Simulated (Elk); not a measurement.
PrN: computed DOS

```
Pr N
1.0
     0.00000    2.57500    2.57500
     2.57500    0.00000    2.57500
     2.57500    2.57500    0.00000
Pr N
1 1
Direct
  0.00000 0.00000 0.00000
  0.50000 0.50000 0.50000
```

The cell comes from COD entry 1538278, which wasn't checked; take it as a given geometry.

Semilocal functionals without a Hubbard term describe localised f shells poorly; where the shell is localised, the real material differs.

Runs of this kind can end on a higher state of the open shell or of the magnetic order, so this needn't be the ground state of the method.

Spin–orbit coupling is left out, though it moves levels of the heavy atoms by tenths of an eV or more.

Method: DFT, PBE, all-electron APW+lo, Dirac cores, scalar-relativistic bands (Elk 11.2.3 with local patches).

Settings: a Γ-centred 10×10×10 k mesh, Fermi–Dirac smearing of 0.0816 eV, R·Kmax = 8 on the mean sphere radius, lmax = 10, spin-polarised from start moments Pr1 up, ending with a cell moment of 0.03 μB; no run of a second program bears this one out, and levels, gaps and moments can depend on Elk's basis and start.

States per eV and cell, averaged over 0.6 eV, from -4.4 to 5.9 eV, with energies (bin centres) from the Fermi level; empty bins are left out. The partial columns, the largest 5 alone, are parts inside the muffin-tin spheres by angular momentum, or the part between the spheres (interstitial), summed over atoms of an element and both spins.

```json
{"E (eV)": "-4.2", "spin-up": "0.07", "spin-down": "0.07", "Pr f": "0.00", "interstitial": "0.07", "N p": "0.05", "Pr d": "0.02", "Pr p": "0.00"}
{"E (eV)": "-3.6", "spin-up": "0.59", "spin-down": "0.59", "Pr f": "0.03", "interstitial": "0.48", "N p": "0.46", "Pr d": "0.12", "Pr p": "0.02"}
{"E (eV)": "-3.0", "spin-up": "1.19", "spin-down": "1.17", "Pr f": "0.09", "interstitial": "0.82", "N p": "1.05", "Pr d": "0.29", "Pr p": "0.04"}
{"E (eV)": "-2.4", "spin-up": "1.54", "spin-down": "1.59", "Pr f": "0.21", "interstitial": "0.96", "N p": "1.46", "Pr d": "0.36", "Pr p": "0.10"}
{"E (eV)": "-1.9", "spin-up": "1.61", "spin-down": "1.59", "Pr f": "0.33", "interstitial": "0.94", "N p": "1.49", "Pr d": "0.23", "Pr p": "0.19"}
{"E (eV)": "-1.3", "spin-up": "0.19", "spin-down": "0.18", "Pr f": "0.02", "interstitial": "0.11", "N p": "0.19", "Pr d": "0.02", "Pr p": "0.04"}
{"E (eV)": "-0.7", "spin-up": "0.09", "spin-down": "0.32", "Pr f": "0.24", "interstitial": "0.10", "N p": "0.00", "Pr d": "0.07", "Pr p": "0.00"}
{"E (eV)": "-0.1", "spin-up": "3.45", "spin-down": "2.60", "Pr f": "5.31", "interstitial": "0.46", "N p": "0.02", "Pr d": "0.24", "Pr p": "0.01"}
{"E (eV)": "0.5", "spin-up": "6.08", "spin-down": "6.67", "Pr f": "11.93", "interstitial": "0.48", "N p": "0.10", "Pr d": "0.20", "Pr p": "0.02"}
{"E (eV)": "1.0", "spin-up": "2.53", "spin-down": "2.52", "Pr f": "4.62", "interstitial": "0.16", "N p": "0.17", "Pr d": "0.08", "Pr p": "0.01"}
{"E (eV)": "1.6", "spin-up": "0.30", "spin-down": "0.33", "Pr f": "0.33", "interstitial": "0.10", "N p": "0.09", "Pr d": "0.10", "Pr p": "0.00"}
{"E (eV)": "2.2", "spin-up": "0.40", "spin-down": "0.42", "Pr f": "0.23", "interstitial": "0.22", "N p": "0.11", "Pr d": "0.25", "Pr p": "0.00"}
{"E (eV)": "2.8", "spin-up": "0.51", "spin-down": "0.52", "Pr f": "0.19", "interstitial": "0.31", "N p": "0.16", "Pr d": "0.37", "Pr p": "0.00"}
{"E (eV)": "3.3", "spin-up": "0.52", "spin-down": "0.51", "Pr f": "0.12", "interstitial": "0.32", "N p": "0.16", "Pr d": "0.41", "Pr p": "0.00"}
{"E (eV)": "3.9", "spin-up": "0.53", "spin-down": "0.54", "Pr f": "0.06", "interstitial": "0.35", "N p": "0.16", "Pr d": "0.45", "Pr p": "0.01"}
{"E (eV)": "4.5", "spin-up": "0.88", "spin-down": "0.89", "Pr f": "0.07", "interstitial": "0.57", "N p": "0.23", "Pr d": "0.82", "Pr p": "0.01"}
{"E (eV)": "5.1", "spin-up": "1.00", "spin-down": "0.97", "Pr f": "0.05", "interstitial": "0.60", "N p": "0.23", "Pr d": "0.98", "Pr p": "0.02"}
{"E (eV)": "5.7", "spin-up": "0.91", "spin-down": "0.88", "Pr f": "0.04", "interstitial": "0.50", "N p": "0.14", "Pr d": "1.00", "Pr p": "0.02"}
```

Which of the resolved shells contributes most within 0.3 eV of the Fermi level?

Pr f, with 91 % of all states there; Pr d follows with 2 %.

Where is the centre of the filled Pr f states between -15 eV and the top of the filled states?

-0.76 eV from the Fermi level.

The Elk run behind this (2 atoms in its input) took 4.7 min of wall time on one thread of AMD EPYC 7R43 (Zen 3). The command was `OMP_NUM_THREADS=1 elk`. The host was shared with other jobs.
